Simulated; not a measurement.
Independent-particle absorption of CaBr2 (Pnnm, a = 6.710 Å, b = 6.969 Å, c = 4.387 Å, α = 90.00°, β = 90.00°, γ = 90.00°), no local fields or excitons, 0.1 eV broadening. Theory: DFT PBE, scalar-relativistic, plane waves, PAW.

Settings: cutoff 420 eV, Γ-centred mesh 4×4×6 on the computed 6-atom cell, Gaussian smearing of 0.02 eV; no spin polarisation. The spectrum is summed on a 6×6×9 mesh.

```
Ca Br
1.0
     6.70951    0.00000    0.00000
     0.00000    6.96922    0.00000
     0.00000    0.00000    4.38714
Ca Br
2 4
Direct
  0.00000 0.00000 0.00000
  0.50000 0.50000 0.50000
  0.27560 0.32894 0.00000
  0.72440 0.67106 0.00000
  0.77560 0.17106 0.50000
  0.22440 0.82894 0.50000
```

```tsv
photon energy (eV)	ε2,xx
0.0	0.00
0.4	0.00
0.6	0.00
1.0	0.00
1.2	0.00
1.6	0.00
1.8	0.00
2.2	0.00
2.4	0.00
2.8	0.00
3.0	0.00
3.4	0.00
3.6	0.00
4.0	0.00
4.2	0.00
4.6	0.01
4.8	0.26
5.2	1.07
5.4	3.93
5.8	5.15
6.0	4.85
6.4	6.24
6.6	6.02
7.0	3.32
7.2	3.37
7.6	5.28
7.8	3.79
8.2	2.91
8.4	2.67
8.8	2.13
9.0	1.99
9.4	2.79
9.6	2.17
10.0	2.37
10.2	2.54
10.6	3.17
```

The strongest peak lies near 6.4 eV. ε∞ (xx, yy, zz) = 3.4, 3.4, 3.5.

Run time: the run behind this (6 atoms in its input) took 3.5 min of wall time on one thread (processor not recorded). The command was `dft run input.yaml --threads 1 --pin off --max-ram 2560MiB --backend cpu --events-out ev --progress --plain --runs-dir out`. The program was a development build.
